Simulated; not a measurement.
MnSe:

```xyz
2
Lattice="0.0000 2.9100 2.9100 2.9100 0.0000 2.9100 2.9100 2.9100 0.0000" Properties=species:S:1:pos:R:3 pbc="T T T"
Se    4.3650    4.3650    4.3650
Mn    0.0000    0.0000    0.0000
```

Base run:

* Program: an electronic-structure code
* Functional: PBEsol
* Potentials or basis: built-in PAW
* Cutoff: 420 eV (not typed: the program's choice for these potentials)
* k mesh: 8 × 8 × 8
* Occupations: fermi-dirac, width 0.05 eV
* Spin: collinear spin, ferromagnetic start
* Starting moments: [0.0, 4.0] μB
* Hubbard terms: Mn d U = 1 eV

Its results: band gap on the k mesh none (metal or under the smearing width); pressure 1.4 GPa; net moment 4.99 μB per cell; site moments Se +0.08; Mn +4.29 μB.

Problem. After a change of settings the same cell gave: band gap on the k mesh 0.78 eV, direct; pressure 4.4 GPa; net moment 5.00 μB per cell; site moments Se +0.01; Mn +4.44 μB. Which change was it?
A. hubbard terms from Mn d U = 1 eV to Mn d U = 3 eV
B. hubbard terms from Mn d U = 1 eV to none; hubbard projectors from ortho-atomic (the default) to none
C. hubbard terms from Mn d U = 1 eV to Mn d U = 5 eV

Solution. C.

Caveats: the magnetic or orbital state may not be the lowest; a cell with one magnetic atom can't hold antiferromagnetic order, which such compounds often take; the PAW data sets come from PBE, with cores solved anew for the run's functional, which leaves a small shift of forces and pressure; the density of states is complete only up to the lowest level of the last band computed.

Timing: 8 timed runs behind this (inputs of 2 atoms) needed 4.4 to 5 s of wall time each (median 4.7 s), on 2 threads of Intel Xeon 6975P-C (Granite Rapids). Launch command: `dft run input.yaml --threads 2 --pin off --max-ram 5632MiB --backend cpu --events-out ev --progress --plain --runs-dir out`. The hosts were shared with other jobs. The program was a development build.
